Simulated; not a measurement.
A plane-wave DFT run (scalar-relativistic PAW potentials unless the input names others): input and command.

```yaml
crystal:
  lattice:
    - [4.1698668718, -2.1111526471, -0.0341700669]
    - [4.1698668718, 2.1111526471, -0.0341700669]
    - [-4.1544348399, 0.0, 7.2204315427]
  atoms:
    - { symbol: C, position: [0.4344205886, 0.5655794114, 0.75] }
    - { symbol: C, position: [0.5655794114, 0.4344205886, 0.25] }
    - { symbol: F, position: [0.2178900189, 0.7115474222, 0.6060354168] }
    - { symbol: F, position: [0.2884525778, 0.7821099811, 0.8939645832] }
    - { symbol: F, position: [0.7821099811, 0.2884525778, 0.3939645832] }
    - { symbol: F, position: [0.7115474222, 0.2178900189, 0.1060354168] }
    - { symbol: F, position: [0.469241285, 0.2385805351, 0.7062896125] }
    - { symbol: F, position: [0.7614194649, 0.530758715, 0.7937103875] }
    - { symbol: F, position: [0.530758715, 0.7614194649, 0.2937103875] }
    - { symbol: F, position: [0.2385805351, 0.469241285, 0.2062896125] }
basis:
  ecutwfc: 500
kpoints:
  mp_grid: { grid: [6, 6, 4] }
hamiltonian:
  xc: r2scan
  dispersion: d3bj
  pseudopotentials: { kind: nc }
scf:
  occupations: { method: gaussian, width: 0.02 }
  max_iter: 100
output:
  forces: true
  eigenvalues: true
  stress: true
magnetization:
  spin_polarized: true
  spin_orbit: true
```

```bash
dft run input.yaml --threads 2 --pin off --max-ram 5120MiB --backend cpu --events-out ev --progress --plain --runs-dir out
```

Problem. What will the program do with this input?

Solution. The program refuses it, because of spin-orbit coupling on scalar files and without noncollinear: true (magnetization: not typed → {"spin_polarized": true, "spin_orbit": true}; hamiltonian.pseudopotentials: not typed → {"kind": "nc"}). Without those keys it is accepted.

Abridged log:
```
Error: 2 input errors — fix all and re-run
  1. inconsistent input (magnetization.spin_orbit, magnetization.noncollinear): true requires noncollinear: true — spin–orbit coupling acts on 2-spinor wavefunctions; set both flags
  2. inconsistent input (magnetization.spin_orbit, hamiltonian.pseudopotentials.kind): true requires a fully-relativistic hamiltonian.pseudopotentials.kind (nc_fr or paw_fr), or kind: all_electron without datasets and paw, which then solves Dirac's equation on LAPW. paw_fr resolves this project's PAW files (source: dft) by j as it reads them
```